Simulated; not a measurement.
## Fm-3m: 4 crystals compared

All 4 crystals share space group Fm-3m (No. 225) and the same kinds of sites, 2 atoms in the primitive cell. They are database entries and needn't be the stable phases. The set is a selection: crystals with unstable modes on a coarse mesh or in a metal were left out. Cells are relaxed by PAW under the functional.

Quantity: harmonic phonons by finite displacements (negative means unstable), on a 2×2×2 q mesh. Level: PBEsol, all-electron LAPW, scalar-relativistic.

| crystal | cell (conventional) | k mesh | smearing (eV) | highest mode (cm⁻¹) | lowest at L (cm⁻¹) | lowest at X (cm⁻¹) | highest at Γ (cm⁻¹) |
| --- | --- | --- | --- | --- | --- | --- | --- |
| LaSe | a = 6.022 Å | 10×10×10 | 0.10 | ? | ? | ? | ? |
| LaSb | a = 6.453 Å | 10×10×10 | 0.08 | 142 | 97.1 | 58.3 | 127 |
| LaTe | a = 6.394 Å | 10×10×10 | 0.10 | 155 | 87.3 | 44.9 | 155 |
| LaBi | a = 6.557 Å | 10×10×10 | 0.08 | 136 | 79.9 | 46.9 | 110 |

Task: What did the calculation give for LaSe?

Result: highest mode = 187 cm⁻¹, lowest at L = 99.1 cm⁻¹, lowest at X = 66.2 cm⁻¹, highest at Γ = 187 cm⁻¹.

Keep in mind: responses of metals move with mesh and smearing; no spin-orbit coupling on heavy atoms (LaBi).

Time and hardware: 4 of the runs behind this (PBEsol phonon) needed 20 to 37 min of wall time each, on one thread of various AMD EPYC, Arm Neoverse and Intel Xeon processors. Launch command: `dft run input.yaml --threads 1 --pin off --max-ram 3072MiB --backend cpu --events-out ev --progress --plain --runs-dir out`. The hosts were shared, so the times are rough. The program was a development build.
